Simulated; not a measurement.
**What moves the field gradients of K3SnHF8?**

Cell of run 1: a structure deposited in the COD, taken as it stands.

Space group C2/c (No. 15); a = 8.7630, b = 14.0700, c = 6.8280 Å, β = 93.08°.

| site | Wyckoff | site symmetry | x | y | z |
| --- | --- | --- | --- | --- | --- |
| K1 | 8f | 1 | 0.2210 | 0.0990 | 0.7800 |
| K5 | 4e | 2 | 0.5000 | 0.8440 | 0.7500 |
| Sn | 4e | 2 | 0.5000 | 0.6760 | 0.2500 |
| H | 4b | -1 | 0.5000 | 0.0000 | 0.0000 |
| F11 | 4e | 2 | 0.5000 | 0.5360 | 0.2500 |
| F13 | 8f | 1 | 0.5430 | 0.6770 | 0.5490 |
| F17 | 8f | 1 | 0.3780 | 0.0160 | 0.4780 |
| F21 | 4e | 2 | 0.5000 | 0.8220 | 0.2500 |
| F23 | 8f | 1 | 0.2180 | 0.1800 | 0.1940 |

One atom of each set is listed; the run and its k-mesh use a cell of 26 atoms with edges of 8.29, 8.29, 6.83 Å.

Relaxed positions (PBE, cell held):

K1 (0.2198, 0.1006, 0.7954)
K5 (0.5000, 0.8537, 0.7500)
Sn (0.5000, 0.6819, 0.2500)
H (0.5000, 0.0000, 0.0000)
F11 (0.5000, 0.5403, 0.2500)
F13 (0.5411, 0.6848, 0.5406)
F17 (0.3748, 0.0054, 0.5368)
F21 (0.5000, 0.8237, 0.2500)
F23 (0.2207, 0.1868, 0.1955)

All runs are DFT with the program (plane waves and PAW, scalar-relativistic unless spin–orbit coupling is named, Γ-centred meshes, Fermi–Dirac smearing where given) in this cell.

Run 1: PBE, atoms as given; 420 eV, 3×3×4 k-points, smearing 0.02 eV.
Run 2: PBE, atoms relaxed; 420 eV, 3×3×4 k-points, smearing 0.02 eV.
Run 3: r2SCAN, at the relaxed atoms; 500 eV, 3×3×4 k-points, smearing 0.02 eV.
Run 4: PBE, at the relaxed atoms; 550 eV, 3×3×4 k-points, smearing 0.02 eV.

```tsv
run	K1 V_zz (η)	Sn V_zz (η)	F17 V_zz (η)
1	-3.44 (0.35)	6.40 (0.62)	9.21 (0.15)
2	?	?	?
3	-2.05 (0.36)	2.70 (0.31)	10.79 (0.14)
4	-1.90 (0.38)	2.71 (0.29)	10.62 (0.13)
```

V_zz in 10²¹ V/m²; 3 of the 9 sets of like atoms are followed.

Question: Estimate the row of run 2.

Answer: K1: -1.90 (0.38); Sn: 2.71 (0.29); F17: 10.56 (0.13). It lies nearest to run 4, from whose tensors on these sites it differs by 0.06 at most (largest principal value of the difference, on F17). Taken one at a time, the positions of the atoms (as given or relaxed) move the tensors on these sites by up to 5.66 (largest principal value of the change, on F17), the functional (r2SCAN with its higher cutoff) by 0.23 (F17), the cutoff by 0.06 (F17).

Without spin–orbit coupling (the program notes it for Sn) the gradients can shift by some per cent, and by up to a factor of two, as the program warns. With these PAW files V_zz is typically within 2 to 3 % of all-electron values, but misses above 10 % occur on Sn. In runs 1, 3 the atoms aren't at the calculated equilibrium (largest force 1.5, 0.43 eV/Å).

Timing: 4 timed runs behind this (inputs of 26 atoms) took 74 s to 6.7 min of wall time each, on one thread of Arm Neoverse V2. Launch command: `dft run input.yaml --threads 1 --pin off --max-ram 3072MiB --backend cpu --events-out ev --progress --plain --runs-dir out`. The hosts were shared with other jobs. The program was a development build.
